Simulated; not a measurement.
# TiPbO$_{3}$: reading a single point

```
CELL_PARAMETERS angstrom
3.91092 0.00000 4.16230
0.00000 3.91092 0.00000
3.91092 0.00000 -4.16230
ATOMIC_POSITIONS crystal
Pb 0.00000 0.00000 0.00000
Pb 0.50000 0.00000 0.50000
Ti 0.01950 0.50000 0.48050
Ti 0.51950 0.50000 0.98050
O 0.30700 0.50000 0.19300
O 0.80700 0.50000 0.69300
O 0.05850 0.00000 0.44150
O 0.55850 0.00000 0.94150
O 0.30850 0.50000 0.69150
O 0.80850 0.50000 0.19150
```

Method: r2SCAN, with U = 3.14 eV and J = 0.72 eV on Ti d (all-electron-ortho-atomic projectors), collinear spin; PAW, plane waves to 500 eV, 3×5×3 Γ-centred mesh, cold occupations (width 0.1616 eV), atoms fixed.

The state carries no moments; the state need not be the lowest.

Q: What do density and ELF say about some of the short contacts?

A: Ti–O at 1.77 Å: least valence density 1.19 e/Å³ and ELF 0.29 there. Pb–O at 2.52 Å: least valence density 0.29 e/Å³ and ELF 0.14 there, a closed-shell (ionic or weak) contact. These are pseudo-fields; inside the PAW spheres they differ from the all-electron ones.

Q: What is the character of the valence top and the conduction bottom?

A: Within 0.7 eV of the edges, the states project mainly on O p (74 %) and Pb s (18 %) below the gap and on Ti d (89 %) above it.

Q: What is the band gap?

A: The gap is 2.41 eV, direct at the points sampled.

Q: Is the cell too large or too small?

A: The pressure is 0.3 GPa (compression positive), so with the atoms held at these fractions the cell is close to zero pressure. The principal stresses -0.3, -0.2, 1.5 GPa differ, so its shape would change too.

Q: Which atom feels the largest force, and which way?

A: The largest is on O5 (and as large on other atoms): 0.25 eV/Å, components (0.00, 0.00, -0.25). It makes 180° with the line to a nearest neighbour, Ti4 at 1.77 Å, pointing away from it.

Origin: a database entry at a rescaled volume. Caveats: the input typed no starting moments; no spin-orbit coupling, which can shift this gap by tenths of an eV; wide smearing; the mesh misses a band edge that the path finds.

It took 17 s on 2 threads of Intel(R) Xeon(R) 6975P-C (Granite Rapids) (shared host), peak memory 1.4 GiB, starting from a saved density. The time holds forces, stress, DOS, bands, ELF.
